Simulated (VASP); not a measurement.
# SnS2 (Berndtite-2T) (P-3m1) in VASP: notebook

One crystal, SnS2 (Berndtite-2T), is run at these levels: optPBE-vdW, optB88-vdW, BEEF-vdW; tasks: relaxation of cell and atoms.

Everything below comes from runs of VASP 6.6.1. Logs are shortened: lines on timing, memory, paths and dates and some standing lists are left out, and cuts for length are marked.

## 1. Starting point

Symmetry: P-3m1, No. 164, trigonal system. The conventional cell has a = 3.639 Å, b = 3.639 Å, c = 5.868 Å, α = 90.00°, β = 90.00°, γ = 120.00°. Sn (site symmetry -3m) has 6 S at 2.56 Å as nearest neighbours. Around S (site symmetry 3m) lie 3 Sn at 2.56 Å.

## 2. Relaxation of cell and atoms, optPBE-vdW

INCAR reads:

```
SYSTEM = SnS2
  PREC = Accurate
  ENCUT = 600
  EDIFF = 1E-6
  ISMEAR = -1
  SIGMA = 0.05
  LREAL = .False.
  LASPH = .True.
  NELM = 80
  ALGO = Normal
  ISIF = 3
  LWAVE = .False.
  LCHARG = .False.
  GGA = OR
  LUSE_VDW = .True.
  AGGAC = 0.0
  IBRION = 2
  NSW = 60
  EDIFFG = -0.01
```

KPOINTS reads:

```
regular mesh
0
Gamma
  8 8 5
  0 0 0
```

POSCAR reads:

```
SnS2
1.0
    3.6390000000      0.0000000000      0.0000000000
   -1.8195000000      3.1514664444      0.0000000000
    0.0000000000      0.0000000000      5.8680000000
Sn S
1 2
Direct
    0.0000000000      0.0000000000      0.0000000000
    0.6666666667      0.3333333333      0.7500000000
    0.3333333333      0.6666666667      0.2500000000
```

Potentials or basis: VASP PAW PBE potentials, release 64 (Sn_d, S).

Started as:

```sh
> cat potpaw_PBE.64/Sn_d/POTCAR potpaw_PBE.64/S/POTCAR > POTCAR
> mpirun -np 1 vasp_std > vasp.out
```

OUTCAR:

```text
SYSTEM = SnS2
   PREC = Accurate
   ENCUT = 600
   EDIFF = 1E-6
   ISMEAR = -1
   LREAL = .False.
   LASPH = .True.
   NELM = 80
   ISIF = 3
   GGA = OR
   IBRION = 2
   NSW = 60
   EDIFFG = -0.01

 ion  position               nearest neighbor table
   1  0.000  0.000  0.000-   2 2.56   3 2.56   2 2.56   3 2.56   2 2.56   3 2.56
   2  0.667  0.333  0.750-   1 2.56   1 2.56   1 2.56
   3  0.333  0.667  0.250-   1 2.56   1 2.56   1 2.56

  LATTYP: Found a hexagonal cell.
 ALAT       =     3.6390000000
 C/A-ratio  =     1.6125309151

  Lattice vectors:

 A1 = (   3.6390000000,   0.0000000000,   0.0000000000)
 A2 = (  -1.8195000000,   3.1514664444,   0.0000000000)
 A3 = (   0.0000000000,   0.0000000000,   5.8680000000)

Analysis of symmetry for initial positions (statically):
=====================================================================
 Subroutine PRICEL returns:
 Original cell was already a primitive cell.

 Routine SETGRP: Setting up the symmetry group for a
 hexagonal supercell.

 Subroutine GETGRP returns: Found 12 space group operations
 (whereof 12 operations were pure point group operations)
 out of a pool of 24 trial point group operations.

The static configuration has the point symmetry D_3d.

Analysis of symmetry for dynamics (positions and initial velocities):
=====================================================================
 Subroutine PRICEL returns:
 Original cell was already a primitive cell.

 Routine SETGRP: Setting up the symmetry group for a
 hexagonal supercell.

 Subroutine GETGRP returns: Found 12 space group operations
 (whereof 12 operations were pure point group operations)
 out of a pool of 24 trial point group operations.

The dynamic configuration has the point symmetry D_3d.

 Subroutine INISYM returns: Found 12 space group operations
 (whereof 12 operations are pure point group operations),
 and found     1 'primitive' translations

----------------------------------------------------------------------------------------

                                     Primitive cell

  volume of cell :      67.2953

  direct lattice vectors                    reciprocal lattice vectors
     3.639000000  0.000000000  0.000000000     0.274800769  0.158656298  0.000000000
    -1.819500000  3.151466444  0.000000000     0.000000000  0.317312596  0.000000000
     0.000000000  0.000000000  5.868000000     0.000000000  0.000000000  0.170415815

  length of vectors
     3.639000000  3.639000000  5.868000000     0.317312596  0.317312596  0.170415815

  position of ions in fractional coordinates (direct lattice)
     0.000000000  0.000000000  0.000000000
     0.666666667  0.333333333  0.750000000
     0.333333333  0.666666667  0.250000000

  ion indices of the primitive-cell ions
   primitive index   ion index
                 1           1
                 2           2
                 3           3

----------------------------------------------------------------------------------------

 KPOINTS: regular mesh

Automatic generation of k-mesh.
 Grid dimensions read from file:
 generate k-points for:    8    8    5

 Generating k-lattice:

  Cartesian coordinates                     Fractional coordinates (reciprocal lattice)
     0.034350096  0.019832037  0.000000000     0.125000000  0.000000000  0.000000000
     0.000000000  0.039664075  0.000000000     0.000000000  0.125000000  0.000000000
     0.000000000  0.000000000  0.034083163     0.000000000  0.000000000  0.200000000

  Length of vectors
     0.039664075  0.039664075  0.034083163

  Shift w.r.t. Gamma in fractional coordinates (k-lattice)
     0.000000000  0.000000000  0.000000000

 Subroutine IBZKPT returns following result:
 ===========================================

 Found     40 irreducible k-points:

 Following reciprocal coordinates:
            Coordinates               Weight
  0.000000  0.000000  0.000000      1.000000
  0.125000  0.000000  0.000000      6.000000
  0.250000  0.000000  0.000000      6.000000
  0.375000  0.000000  0.000000      6.000000
  0.500000  0.000000  0.000000      3.000000
  0.125000  0.125000  0.000000      6.000000
[... 16 lines left out ...]
 -0.125000  0.500000  0.200000     12.000000
  0.250000  0.250000  0.200000     12.000000
 [... further k-points ...]
   k-points           NKPTS =     40   k-points in BZ     NKDIM =     40   number of bands    NBANDS=     17
   number of dos      NEDOS =    301   number of ions     NIONS =      3
   total plane-waves  NPLWV =  43200
   dimension x,y,z NGX =    30 NGY =   30 NGZ =   48
   dimension x,y,z NGXF=    60 NGYF=   60 NGZF=   96
   ions per type =               1   2
   NGX,Y,Z   is equivalent  to a cutoff of  13.71, 13.71, 13.60 a.u.
   NGXF,Y,Z  is equivalent  to a cutoff of  27.41, 27.41, 27.20 a.u.
 SYSTEM =  SnS2
   PREC   = accura    normal or accurate (medium, high low for compatibility)
   ISTART =      0    job   : 0-new  1-cont  2-samecut
[... 27 lines left out ...]
     AMIX_MAG =   1.60;   BMIX_MAG =  1.00
  volume/ion in A,a.u.               =      22.43       151.38
  Fermi-wavevector in a.u.,A,eV,Ry     =   1.192352  2.253218 19.343434  1.421702
  Thomas-Fermi vector in A             =   2.328392
   LORBIT       =      0    0 simple, 1 ext, 2 COOP (PROOUT), +10 PAW based schemes
   GGA     = OR    functional components
   LHFCALC =     F    Hartree Fock is set to
   AEXX    =    0.0000 exact exchange contribution
   IVDW_NL    =     1    kernel type
   BPARAM     = 6.3000
   IVDW    =     0    specifies the selected vdW correction
   LEPSILON=     F    determine dielectric tensor
   LRPA    =     F    only Hartree local field effects (RPA)
 conjugate gradient relaxation of ions
 non-spin polarized calculation
  energy-cutoff  :      600.00
  volume of cell :       67.30
 maximum number of plane-waves:      2297
 NGX is ok and might be reduce to    30
   NGX = 15   NGY = 15   NGZ = 23

--------------------------------------- Ionic step        1  -------------------------------------------

 number of electron      25.9999995 magnetization

 Free energy of the ion-electron system (eV)
  ---------------------------------------------------
  ext. energy  EPLUGINS =         0.00000000
  ---------------------------------------------------
  free energy    TOTEN  =        -6.52681711 eV

  energy without entropy =       -6.52681707  energy(sigma->0) =       -6.52681709

------------------------ aborting loop because EDIFF is reached ----------------------------------------

  FORCE on cell =-STRESS in cart. coord.  units (eV):
  Direction    XX          YY          ZZ          XY          YZ          ZX
  --------------------------------------------------------------------------------------
  -------------------------------------------------------------------------------------
  Total        2.2928456      2.2928456      1.8827205      0.0000000     -0.0000000      0.0000000
  in kB       54.5884226     54.5884226     44.8241005      0.0000000     -0.0000000      0.0000000
  external PRESSURE =      51.3336486 kB  Pullay stress =       0.0000000 kB
[... 96 lines left out ...]
  FREE ENERGIE OF THE ION-ELECTRON SYSTEM (eV)
  ---------------------------------------------------
  free  energy   TOTEN  =        -6.5896862522 eV

  energy  without entropy=       -6.5896860069  energy(sigma->0) =       -6.58968613

Total vdW correction in eV:      4.2217310

[... ionic steps 4 to 12 ...]

--------------------------------------- Ionic step       13  -------------------------------------------

 number of electron      26.0000006 magnetization

------------------------ aborting loop because EDIFF is reached ----------------------------------------

  FORCE on cell =-STRESS in cart. coord.  units (eV):
  Direction    XX          YY          ZZ          XY          YZ          ZX
  --------------------------------------------------------------------------------------
  -------------------------------------------------------------------------------------
  Total        0.0675022      0.0675022      0.0929358      0.0000000      0.0000000      0.0000000
  in kB        1.4962551      1.4962551      2.0600166      0.0000000      0.0000000      0.0000000
  external PRESSURE =       1.6841756 kB  Pullay stress =       0.0000000 kB
[... 63 lines left out ...]
Total vdW correction in eV:      4.2539608

--------------------------------------- Ionic step       15  -------------------------------------------

 number of electron      26.0000007 magnetization

 Free energy of the ion-electron system (eV)
  ---------------------------------------------------
  ext. energy  EPLUGINS =         0.00000000
  ---------------------------------------------------
  free energy    TOTEN  =        -6.59469312 eV

  energy without entropy =       -6.59469298  energy(sigma->0) =       -6.59469305

 E-fermi :   4.5431     XC(G=0):  -9.2813

 val. band max:        3.8405316236   @ k =   0.1250   0.1250   0.0000
 cond. band min:       5.2026158869   @ k =   0.5000   0.0000   0.4000
 fundamental gap:      1.3620842633
 Fermi energy:         4.5430581134

 k-point     1 :       0.0000    0.0000    0.0000
  band No.  band energies     occupation
      1     -17.0831      2.00000
      2     -17.0831      2.00000
      3     -17.0476      2.00000
      4     -17.0275      2.00000
      5     -17.0275      2.00000
      6      -9.4796      2.00000
[... 9 lines left out ...]
     16       9.1711      0.00000
     17       9.1711      0.00000
[... 443 lines left out ...]
      1     -17.1176      2.00000
      2     -17.0764      2.00000
      3     -17.0403      2.00000
      4     -17.0244      2.00000
      5     -17.0018      2.00000
      6      -7.8432      2.00000
[... 9 lines left out ...]
     16      10.2542      0.00000
     17      10.8326      0.00000

 [... further k-points ...]

------------------------ aborting loop because EDIFF is reached ----------------------------------------

  FORCE on cell =-STRESS in cart. coord.  units (eV):
  Direction    XX          YY          ZZ          XY          YZ          ZX
  --------------------------------------------------------------------------------------
  -------------------------------------------------------------------------------------
  Total        0.0238695      0.0238695     -0.0050499      0.0000000      0.0000000      0.0000000
  in kB        0.5263284      0.5263284     -0.1113520      0.0000000      0.0000000      0.0000000
  external PRESSURE =       0.3137683 kB  Pullay stress =       0.0000000 kB
[... 18 lines left out ...]
  FREE ENERGIE OF THE ION-ELECTRON SYSTEM (eV)
  ---------------------------------------------------
  free  energy   TOTEN  =        -6.5946931186 eV

  energy  without entropy=       -6.5946929771  energy(sigma->0) =       -6.59469305

Total vdW correction in eV:      4.2587053

 reached required accuracy - stopping structural energy minimisation
```

Run time: 17 min. Hardware: 1 thread of Intel Xeon Platinum 8259CL at 2.50GHz (Skylake/Cascade Lake), shared host; peak memory 0.48 GiB.

What came out:

| Item | Value |
| --- | --- |
| Free energy | -6.5947 eV |
| Relaxed volume | 24.22 Å³/atom |
| Relaxed cell | a = 3.722 Å, b = 3.722 Å, c = 6.056 Å, α = 90.00°, β = 90.00°, γ = 120.00° |
| Space group after relaxing (to 0.05 Å) | P-3m1 (No. 164) |
| Energy gained by relaxing | 22.6 meV/atom |
| Ionic steps | 15 |
| Pressure after relaxing | 0.0 GPa |
| Largest force after relaxing | 0.004 eV/Å |
| Band gap on the k mesh | 1.36 eV, indirect (least direct gap 1.63 eV) |

Forces in eV/Å, atoms in the order of the input:
```
Sn   0.000  0.000  0.000
S    0.000  0.000  0.004
S    0.000  0.000 -0.004
```

The path:
```tsv
step	energy change (eV)	largest force (eV/Å)	pressure (GPa)	volume (Å³)
1	0.0000	0.4540	5.13	67.30
2	-0.0210	0.5726	-3.20	74.54
3	-0.0629	0.1525	0.09	71.11
4	-0.0629	0.1418	0.20	71.03
5	-0.0651	0.0786	0.15	71.28
6	-0.0657	0.0177	0.11	71.52
7	-0.0657	0.0265	0.12	71.49
8	-0.0661	0.0386	-0.03	71.73
9	-0.0665	0.0609	-0.26	72.16
10	-0.0668	0.0519	-0.22	72.17
11	-0.0674	0.0267	-0.08	72.22
12	-0.0677	0.0247	0.24	72.30
13	-0.0677	0.0096	0.17	72.28
14	-0.0678	0.0039	0.11	72.44
15	-0.0679	0.0044	0.03	72.66
```

Final structure:
```
Sn S
1.0
     3.72225    0.00000    0.00000
    -1.86113    3.22357    0.00000
     0.00000    0.00000    6.05557
Sn S
1 2
Direct
  0.00000 0.00000 0.00000
  0.66667 0.33333 0.75432
  0.33333 0.66667 0.24568
```

Levels at points of the mesh, in eV from the valence-band top:
```tsv
k point	band 9	band 10	band 11	band 12	band 13	band 14	band 15	band 16	band 17
(0.00, 0.00, 0.00)	-0.57	-0.57	-0.30	-0.30	0.00	1.63	3.70	5.33	5.33
(0.50, 0.00, 0.00)	-4.00	-2.40	-2.31	-0.82	-0.25	1.60	4.52	6.09	6.21
```

Caveat: the PAW data sets were made with another functional, which shifts forces and pressure a little; spin-orbit coupling is left out, which moves the levels of the heavy elements; an odd mesh through Γ misses points on the zone boundary, where band edges often lie.

(Part 1 of 2 ends here.)
